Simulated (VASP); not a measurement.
PdPt:

```
Pt Pd
1.0
     1.38340    0.79871    4.56037
    -1.38340    0.79871    4.56037
     0.00000   -1.59741    4.56037
Pt Pd
1 1
Direct
  0.50000 0.50000 0.50000
  0.00000 0.00000 0.00000
```

The cell comes from a database or a generator and needn't be the stable form of this composition.

| Item | Value |
| --- | --- |
| Program | VASP 6.6.1 |
| Task | relaxation of cell and atoms |
| Functional | LDA |
| Potentials or basis | VASP PAW LDA potentials, release 64 (Pt, Pd) |
| Cutoff | 600 eV |
| k mesh | 11 × 11 × 11 |
| Occupations | fermi-dirac, width 0.05 eV |
| Spin | no spin polarisation |

At the start: pressure -10.8 GPa; volume 15.12 Å³/atom.

Task: Where does the relaxation end?

Result: Over 9 steps the energy falls by 24.5 meV/atom and the volume is 14.44 Å³/atom (-4.5 %); space group R-3m (No. 166, to 0.05 Å).

The path:
| step | energy change (eV) | largest force (eV/Å) | pressure (GPa) | volume (Å³) |
| --- | --- | --- | --- | --- |
| 1 | 0.0000 | 0.0000 | -10.82 | 30.23 |
| 2 | 0.2584 | 0.0000 | 37.89 | 25.98 |
| 3 | -0.0479 | 0.0000 | -0.41 | 28.93 |
| 4 | -0.0479 | 0.0000 | -0.03 | 28.89 |
| 5 | -0.0479 | 0.0000 | 0.22 | 28.87 |
| 6 | -0.0489 | 0.0000 | 0.24 | 28.86 |
| 7 | -0.0490 | 0.0000 | 0.23 | 28.86 |
| 8 | -0.0489 | 0.0000 | -0.48 | 28.94 |
| 9 | -0.0490 | 0.0000 | -0.01 | 28.88 |

Final structure:
```yaml
crystal:
  lattice:
    - [1.36765, 0.78961, 4.45769]
    - [-1.36765, 0.78961, 4.45769]
    - [0.00000, -1.57923, 4.45769]
  atoms:
    - { symbol: Pt, position: [0.50000, 0.50000, 0.50000] }
    - { symbol: Pd, position: [0.00000, 0.00000, 0.00000] }
```

Timing: the LDA cell relaxation behind this (2 atoms in its input) needed 16 min of wall time on one MPI rank of AMD EPYC 7R43 (Zen 3). Launch command: `mpirun -np 1 vasp_std > vasp.out`. The host was shared with other jobs.
